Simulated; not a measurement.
## Ga: the effect of functional

Ga:

```
Ga
1.0
     1.44027   -4.03772    0.00000
     1.44027    4.03772    0.00000
     0.00000    0.00000    3.14872
Ga
2
Direct
  0.13300 0.86700 0.75000
  0.86700 0.13300 0.25000
```

This isn't the form of Ga at room conditions, which is orthorhombic.

The cell isn't the ideal one: volume scaled by 0.98.

Alike in all runs:

| Item | Value |
| --- | --- |
| Program | unnamed code |
| Task | single point |
| Potentials or basis | all-electron LAPW, scalar-relativistic |
| Cutoff | 262 eV (chosen from the basis error) |
| Basis error allowed | 0.001 eV/atom |
| k mesh | 10 × 10 × 8 |
| Occupations | fermi-dirac, width 0.05 eV |
| Spin | no spin polarisation |

| functional | pressure (GPa) | largest force (eV/Å) |
| --- | --- | --- |
| LDA | -3.1 | 0.21 |
| PBEsol | -1.0 | 0.22 |
| r2SCAN | ? | ? |

Task: What does the run with functional r2SCAN give?

Result: Pressure -0.5 GPa; largest force 0.25 eV/Å.

Wall times with 2 atoms in the input: LDA single point, 26 s; PBEsol single point, 28 s; r2SCAN single point, 41 s. They ran on one thread of AMD EPYC 7R43 (Zen 3). The times give a sense of scale, and aren't a controlled comparison. The hosts were shared with other jobs. The program was a development build.
